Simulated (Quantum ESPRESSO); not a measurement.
# PrP (Fm-3m) in Quantum ESPRESSO: reference runs, part 2 of 2

Quantum ESPRESSO 7.5.

## Step 5: Single point, PBE, collinear spin, ferromagnetic start, 24.90 Å³/atom

Contents of pw.in:

```
&CONTROL
  calculation = 'scf'
  prefix = 'pwscf'
  outdir = './tmp'
  pseudo_dir = './pseudo'
  tprnfor = .true.
  tstress = .true.
  disk_io = 'nowf'
/
&SYSTEM
  ibrav = 0
  nat = 2
  ntyp = 2
  ecutwfc = 55
  ecutrho = 440
  nbnd = 18
  occupations = 'smearing'
  smearing = 'fd'
  degauss = 0.00367493
  nspin = 2
  starting_magnetization(1) = 0.1538
  starting_magnetization(2) = 0
/
&ELECTRONS
  conv_thr = 4d-10
  electron_maxstep = 120
  mixing_beta = 0.3
/
ATOMIC_SPECIES
Pr   140.9077 Pr.paw.z_13.atompaw.wentzcovitch.v1.2.upf
P     30.9738 P.pbe-n-rrkjus_psl.1.0.0.UPF
CELL_PARAMETERS angstrom
   0.0000000000    2.9202678618    2.9202678618
   2.9202678618    0.0000000000    2.9202678618
   2.9202678618    2.9202678618    0.0000000000
ATOMIC_POSITIONS crystal
Pr     0.5000000000    0.5000000000    0.5000000000
P      0.0000000000    0.0000000000    0.0000000000
K_POINTS automatic
8 8 8 0 0 0
```

Potentials or basis: SSSP 1.3 efficiency PBE.

Run with:

```console
OMP_NUM_THREADS=1 pw.x -in pw.in > pw.out
```

pw.out:

```text
This program is part of the open-source Quantum ESPRESSO suite
     for quantum simulation of materials; please cite
         "P. Giannozzi et al., J. Phys.:Condens. Matter 21 395502 (2009);
         "P. Giannozzi et al., J. Phys.:Condens. Matter 29 465901 (2017);
         "P. Giannozzi et al., J. Chem. Phys. 152 154105 (2020);
     in publications or presentations arising from this work. More details at

     file Pr.paw.z_13.atompaw.wentzcovitch.v1.2.upf: wavefunction(s)  6S 0P 5D 0D 0F renormalized
     Message from routine setup:
     using ibrav=0 with symmetry is DISCOURAGED, use correct ibrav instead

     G-vector sticks info
     --------------------
     sticks:   dense  smooth     PW     G-vecs:    dense   smooth      PW
     Sum        1843     925    283                52345    18499    3119

     Using Slab Decomposition

     bravais-lattice index     =            0
     lattice parameter (alat)  =       7.8043  a.u.
     unit-cell volume          =     336.1202 (a.u.)^3
     number of atoms/cell      =            2
     number of atomic types    =            2
     number of electrons       =        18.00
     number of Kohn-Sham states=           18
     kinetic-energy cutoff     =      55.0000  Ry
     charge density cutoff     =     440.0000  Ry
     scf convergence threshold =      4.0E-10
     mixing beta               =       0.3000
     number of iterations used =            8  plain     mixing
     Exchange-correlation= PBE
                           (   1   4   3   4   0   0   0)

     celldm(1)=   7.804347  celldm(2)=   0.000000  celldm(3)=   0.000000
     celldm(4)=   0.000000  celldm(5)=   0.000000  celldm(6)=   0.000000

[... 8 lines left out ...]
               b(3) = (  0.707107  0.707107 -0.707107 )

     PseudoPot. # 1 for Pr read from file:
     Pr.paw.z_13.atompaw.wentzcovitch.v1.2.upf
     Pseudo is Projector augmented-wave + core cor, Zval = 13.0
     Generated using ATOMPAW code
     Shape of augmentation charge: BESSEL
     Using radial grid of 1103 points,  8 beta functions with:
                l(1) =   0
                l(2) =   0
                l(3) =   1
                l(4) =   1
                l(5) =   2
                l(6) =   2
                l(7) =   3
                l(8) =   3
     Q(r) pseudized with 0 coefficients

     PseudoPot. # 2 for P  read from file:
     P.pbe-n-rrkjus_psl.1.0.0.UPF
     Pseudo is Ultrasoft + core correction, Zval =  5.0
     Generated using "atomic" code by A. Dal Corso  v.5.1
     Using radial grid of 1147 points,  6 beta functions with:
                l(1) =   0
                l(2) =   0
                l(3) =   1
                l(4) =   1
                l(5) =   2
                l(6) =   2
     Q(r) pseudized with 0 coefficients

     atomic species   valence    mass     pseudopotential
     Pr               13.00   140.90770     Pr( 1.00)
     P                 5.00    30.97380     P ( 1.00)

     Starting magnetic structure
     atomic species   magnetization
     Pr              0.154
     P               0.000

     48 Sym. Ops., with inversion, found

   Cartesian axes

     site n.     atom                  positions (alat units)
         1        Pr     tau(   1) = (   0.7071068   0.7071068   0.7071068  )
         2        P      tau(   2) = (   0.0000000   0.0000000   0.0000000  )

     number of k points=    29  Fermi-Dirac smearing, width (Ry)=  0.0037
                       cart. coord. in units 2pi/alat
        k(    1) = (   0.0000000   0.0000000   0.0000000), wk =   0.0019531
        k(    2) = (   0.0883883   0.0883883  -0.0883883), wk =   0.0156250
        k(    3) = (   0.1767767   0.1767767  -0.1767767), wk =   0.0156250
        k(    4) = (   0.2651650   0.2651650  -0.2651650), wk =   0.0156250
        k(    5) = (  -0.3535534  -0.3535534   0.3535534), wk =   0.0078125
        k(    6) = (   0.1767767   0.0000000   0.0000000), wk =   0.0117188
[... 21 lines left out ...]
        k(   28) = (  -0.7071068   0.1767767  -0.0000000), wk =   0.0234375
        k(   29) = (  -0.7071068   0.3535534   0.0000000), wk =   0.0117188

     Dense  grid:    52345 G-vectors     FFT dimensions: (  54,  54,  54)

     Smooth grid:    18499 G-vectors     FFT dimensions: (  40,  40,  40)

     Generating pointlists ...
     new r_m :   0.2917 (alat units)  2.2764 (a.u.) for type    1
     new r_m :   0.2917 (alat units)  2.2764 (a.u.) for type    2

     Initial potential from superposition of free atoms

     starting charge      17.9924, renormalised to      18.0000
     Starting wfcs are   36 randomized atomic wfcs

     Self-consistent Calculation

     iteration #  1     ecut=    55.00 Ry     beta= 0.30
     Davidson diagonalization with overlap
     ethr =  1.00E-02,  avg # of iterations =  2.0

     total energy              =    -522.51207608 Ry
     estimated scf accuracy    <       0.19329924 Ry

     total magnetization       =     1.66 Bohr mag/cell
     absolute magnetization    =     1.78 Bohr mag/cell
[... 188 lines left out ...]
     total magnetization       =     1.96 Bohr mag/cell
     absolute magnetization    =     2.18 Bohr mag/cell

     iteration # 21     ecut=    55.00 Ry     beta= 0.30
     Davidson diagonalization with overlap
     ethr =  1.45E-11,  avg # of iterations =  4.7

     Magnetic moment per site  (integrated on atomic sphere of radius R)
     atom   1 (R=0.292)  charge= 10.0609  magn=  1.8972
     atom   2 (R=0.292)  charge=  4.2344  magn= -0.1046

     End of self-consistent calculation

 ------ SPIN UP ------------

          k = 0.0000 0.0000 0.0000 (  2277 PWs)   bands (ev):

   -25.4497  -7.1824  -7.1824  -7.1824   0.4734   9.4214   9.4214   9.4214
    10.2373  10.5599  10.5599  10.5599  11.6423  11.6423  11.6423  11.9987
    11.9987  11.9987

          k = 0.0884 0.0884-0.0884 (  2313 PWs)   bands (ev):

   -25.4438  -7.2797  -7.1897  -7.1897   0.6915   9.0154   9.2362   9.2362
    10.2219  10.5044  10.5044  10.5610  10.9727  11.1116  11.1116  12.0622
    12.0622  12.4527
[... 103 lines left out ...]
          k = 0.0000-0.5303 0.5303 (  2319 PWs)   bands (ev):

   -25.3976  -7.5637  -7.5092  -7.3171   1.4106   8.0884   8.6967   8.8548
    10.2135  10.3922  10.3979  10.4652  10.4670  10.4703  10.7382  12.0940
    14.9165  15.1965

          k =-0.7071 0.0000 0.0000 (  2298 PWs)   bands (ev):

   -25.3967  -7.6409  -7.3634  -7.3634   1.0331   8.7757   9.3860   9.3860
     9.6501  10.4028  10.4319  10.4602  10.4631  10.4631  11.3650  11.3650
    13.7713  15.5953

          k = 0.3536 0.1768 0.0000 (  2315 PWs)   bands (ev):

   -25.4191  -7.5359  -7.3081  -7.2360   1.3872   7.5726   8.7235   9.0283
    10.1902  10.3995  10.4240  10.4998  10.5230  10.6070  10.7590  12.0688
    13.8212  14.3098
[... 25 lines left out ...]
          k = 0.0000-0.3536 0.5303 (  2308 PWs)   bands (ev):

   -25.4003  -7.5874  -7.4714  -7.3072   1.5984   7.6052   8.5433   8.7052
    10.3178  10.3295  10.4102  10.4531  10.4856  10.4900  10.6276  13.4530
    13.5639  15.2628

          k =-0.7071 0.1768-0.0000 (  2312 PWs)   bands (ev):

   -25.3966  -7.6014  -7.4052  -7.3832   1.2267   8.7303   8.7377   8.9380
    10.1045  10.3887  10.4285  10.4565  10.4597  10.4717  10.8469  11.9083
    14.6104  14.9908

          k =-0.7071 0.3536 0.0000 (  2328 PWs)   bands (ev):

   -25.3965  -7.5045  -7.5045  -7.4027   1.4395   8.0879   8.7123   8.7123
    10.3182  10.3182  10.4409  10.4409  10.4592  10.4908  10.6595  13.3938
    13.3938  15.1089

 ------ SPIN DOWN ----------

          k = 0.0000 0.0000 0.0000 (  2277 PWs)   bands (ev):

   -24.5298  -6.4769  -6.4769  -6.4769   0.4381   9.8666   9.8666   9.8666
    11.6630  11.9163  11.9163  11.9163  11.9821  11.9821  11.9821  12.7885
    12.7885  12.7885

          k = 0.0884 0.0884-0.0884 (  2313 PWs)   bands (ev):

   -24.5233  -6.5867  -6.4843  -6.4843   0.6621   9.2799   9.5186   9.5186
    11.4911  11.7543  11.7543  11.9176  11.9418  12.0232  12.0232  12.5164
    12.5164  13.0216
[... 103 lines left out ...]
          k = 0.0000-0.5303 0.5303 (  2319 PWs)   bands (ev):

   -24.4727  -6.8872  -6.8373  -6.6210   1.3365   8.2214   8.8221   8.9509
    11.1434  11.6639  11.6990  11.7616  11.7627  11.9566  11.9873  12.7480
    15.4077  15.6000

          k =-0.7071 0.0000 0.0000 (  2298 PWs)   bands (ev):

   -24.4718  -6.9698  -6.6721  -6.6721   0.9410   8.8881   9.6922   9.6922
     9.9963  11.7079  11.7235  11.7726  11.7726  11.9585  12.3792  12.3792
    14.0334  16.1138

          k = 0.3536 0.1768 0.0000 (  2315 PWs)   bands (ev):

   -24.4962  -6.8700  -6.6125  -6.5331   1.3513   7.6640   8.8233   9.2291
    11.1856  11.6844  11.6988  11.7760  11.8053  11.9540  11.9901  12.7028
    14.1394  14.6894
[... 25 lines left out ...]
          k = 0.0000-0.3536 0.5303 (  2308 PWs)   bands (ev):

   -24.4756  -6.9236  -6.7881  -6.6111   1.5359   7.7108   8.6083   8.8496
    11.5073  11.5392  11.7142  11.7460  11.7741  11.9338  11.9550  13.8779
    13.9874  15.7124

          k =-0.7071 0.1768-0.0000 (  2312 PWs)   bands (ev):

   -24.4716  -6.9276  -6.7171  -6.6974   1.1439   8.8502   8.8638   9.1297
    10.8582  11.6693  11.7262  11.7648  11.7688  11.9577  12.0611  12.6412
    14.8873  15.4315

          k =-0.7071 0.3536 0.0000 (  2328 PWs)   bands (ev):

   -24.4715  -6.8237  -6.8237  -6.7223   1.3664   8.1550   8.8555   8.8555
    11.4864  11.4864  11.7455  11.7455  11.7724  11.9528  11.9569  13.8064
    13.8064  15.3894

     the Fermi energy is    10.3733 ev

!    total energy              =    -522.59885391 Ry
     estimated scf accuracy    <          3.8E-10 Ry
     smearing contrib. (-TS)   =      -0.00871371 Ry
     internal energy E=F+TS    =    -522.59014020 Ry

     The total energy is F=E-TS. E is the sum of the following terms:
     one-electron contribution =     -11.25145357 Ry
     hartree contribution      =      18.05014872 Ry
     xc contribution           =     -16.48865195 Ry
     ewald contribution        =     -93.42459986 Ry
     one-center paw contrib.   =    -419.47558354 Ry

     total magnetization       =     1.96 Bohr mag/cell
     absolute magnetization    =     2.18 Bohr mag/cell

     convergence has been achieved in  21 iterations

     Forces acting on atoms (cartesian axes, Ry/au):

     atom    1 type  1   force =     0.00000000    0.00000000   -0.00000000
     atom    2 type  2   force =    -0.00000000   -0.00000000    0.00000000

     Total force =     0.000000     Total SCF correction =     0.000000

     Computing stress (Cartesian axis) and pressure

          total   stress  (Ry/bohr**3)                   (kbar)     P=       -8.00
  -0.00005441  -0.00000000  -0.00000000           -8.00       -0.00       -0.00
  -0.00000000  -0.00005441  -0.00000000           -0.00       -8.00       -0.00
  -0.00000000  -0.00000000  -0.00005441           -0.00       -0.00       -8.00

=------------------------------------------------------------------------------=
   JOB DONE.
=------------------------------------------------------------------------------=
```

Wall time 3 min (1 thread of Arm Neoverse V1, shared host); peak memory 0.58 GiB.

What came out:

```
Free energy                                           : -7110.3196 eV
Pressure                                              : -0.8 GPa
Band gap on the k mesh                                : none (metal or under the smearing width)
Net moment                                            : 1.96 μB per cell
Absolute moment                                       : 2.18 μB per cell
Site moments                                          : Pr +1.90; P -0.10 μB
Valence electrons inside the program's atomic spheres : Pr 10.06; P 4.23
```

Caveat: the magnetic or orbital state may not be the lowest; spin-orbit coupling is left out, which moves the levels of the heavy elements; without U or exact exchange the f levels are misplaced, which can close gaps and shift moments and volumes.

## Step 6: Single point, PBE, collinear spin, ferromagnetic start, 25.41 Å³/atom

Changes to pw.in since step 5:

```diff
@@ -32,5 +32,5 @@
 CELL_PARAMETERS angstrom
-   0.0000000000    2.9202678618    2.9202678618
-   2.9202678618    0.0000000000    2.9202678618
-   2.9202678618    2.9202678618    0.0000000000
+   0.0000000000    2.9400000000    2.9400000000
+   2.9400000000    0.0000000000    2.9400000000
+   2.9400000000    2.9400000000    0.0000000000
 ATOMIC_POSITIONS crystal
```

Potentials or basis: SSSP 1.3 efficiency PBE.

Run with:

```console
OMP_NUM_THREADS=1 pw.x -in pw.in > pw.out
```

It took 4 min on 1 thread of Arm Neoverse V1, shared host; peak memory 0.59 GiB.

Results (log left out):

- Free energy: -7110.3103 eV
- Pressure: -2.1 GPa
- Band gap on the k mesh: none (metal or under the smearing width)
- Net moment: 1.97 μB per cell
- Absolute moment: 2.19 μB per cell
- Site moments: Pr +1.91; P -0.11 μB
- Valence electrons inside the program's atomic spheres: Pr 10.09; P 4.26

Caveat: the magnetic or orbital state may not be the lowest; spin-orbit coupling is left out, which moves the levels of the heavy elements; without U or exact exchange the f levels are misplaced, which can close gaps and shift moments and volumes.

## Step 7: Single point, PBE, collinear spin, ferromagnetic start, 25.92 Å³/atom

Changes to pw.in since step 6:

```diff
@@ -32,5 +32,5 @@
 CELL_PARAMETERS angstrom
-   0.0000000000    2.9400000000    2.9400000000
-   2.9400000000    0.0000000000    2.9400000000
-   2.9400000000    2.9400000000    0.0000000000
+   0.0000000000    2.9594707661    2.9594707661
+   2.9594707661    0.0000000000    2.9594707661
+   2.9594707661    2.9594707661    0.0000000000
 ATOMIC_POSITIONS crystal
```

Run with:

```console
OMP_NUM_THREADS=1 pw.x -in pw.in > pw.out
```

Wall time 3.1 min (1 thread of Arm Neoverse V1, shared host); peak memory 0.6 GiB.

The run converged. Its results:

| Property | Result |
| --- | --- |
| Free energy | -7110.2930 eV |
| Pressure | -3.3 GPa |
| Band gap on the k mesh | none (metal or under the smearing width) |
| Net moment | 1.97 μB per cell |
| Absolute moment | 2.20 μB per cell |
| Site moments | Pr +1.93; P -0.11 μB |
| Valence electrons inside the program's atomic spheres | Pr 10.12; P 4.28 |

Caveat: the magnetic or orbital state may not be the lowest; spin-orbit coupling is left out, which moves the levels of the heavy elements; without U or exact exchange the f levels are misplaced, which can close gaps and shift moments and volumes.

## Step 8: Equation of state, PBE, collinear spin, ferromagnetic start

Potentials or basis: SSSP 1.3 efficiency PBE.

This step only gathers the single runs of the series.

Results:

```yaml
Equilibrium_volume: 24.62 Å³/atom
Bulk_modulus: 71 GPa
Pressure_derivative_of_the_bulk_modulus: "4.2 (rough: it moves with the points fitted)"
```

Energy against volume, from the lowest point:
```
volume (Å³/atom)  energy (meV/atom)
          23.887               4.63
          24.396               0.00
          24.904               0.26
          25.412               4.93
          25.920              13.55
```

Caveat: the magnetic or orbital state may not be the lowest; spin-orbit coupling is left out, which moves the levels of the heavy elements; without U or exact exchange the f levels are misplaced, which can close gaps and shift moments and volumes.
